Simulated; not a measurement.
PaAs2 under changes of volume

One of the cells (21.753 Å³/atom); the others are scaled copies at fixed shape and fractional positions:

```
CELL_PARAMETERS angstrom
3.99428 0.00000 0.00000
0.00000 3.99428 0.00000
0.00000 0.00000 8.18082
ATOMIC_POSITIONS crystal
Pa 0.50000 0.00000 0.26500
Pa 0.00000 0.50000 0.73500
As 0.50000 0.50000 0.00000
As 0.00000 0.00000 0.00000
As 0.50000 0.00000 0.67000
As 0.00000 0.50000 0.33000
```

```yaml
Program: an electronic-structure code
Functional: revPBE
Dispersion: D4
Potentials_or_basis: NC
Cutoff: "1143 eV (not typed: the program's choice for these potentials)"
k_mesh: 7 × 7 × 4
Occupations: fermi-dirac, width 0.01 eV
Spin: no spin polarisation
```

```tsv
volume (Å³/atom)	energy over the lowest point (meV/atom)	pressure (GPa)	largest force (eV/Å)
20.474	?	?	?
20.900	7.95	4.1	1.439
21.327	0.69	1.5	1.270
21.753	0.00	-0.9	1.184
22.180	5.21	-3.0	1.113
22.606	15.71	-4.9	1.046
```

Task: What does the run at 20.474 Å³/atom give?

Result: Energy over the lowest point 22.52 meV/atom; pressure 6.9 GPa; largest force 1.620 eV/Å.

Worked out: A Birch-Murnaghan fit of order 3 (a polynomial in V^(-2/3)) to the other rows has its minimum at 21.59 Å³/atom with B0 = V·E''(V) = 117 GPa and B' = 4.4 at fixed shape and positions, which overstates the stiffness. It gives 22.48 meV/atom at 20.474 Å³/atom, against the run's 22.52, and -dE/dV = 6.9 GPa, against 6.9.

Energies are extrapolated to zero smearing.

Caveats: the potentials were made for another functional, which shifts forces and pressure; pairwise dispersion overbinds metals, which lowers pressure and volume.

Time and hardware: 6 timed runs behind this (revPBE+D4 single point; inputs of 6 atoms) took 43 to 59 s of wall time each (median 50 s), on 2 threads of Arm Neoverse V1. Launch command: `dft run input.yaml --threads 2 --pin off --max-ram 5120MiB --backend cpu --events-out ev --progress --plain --runs-dir out`. The hosts were shared, and the program was a development build.
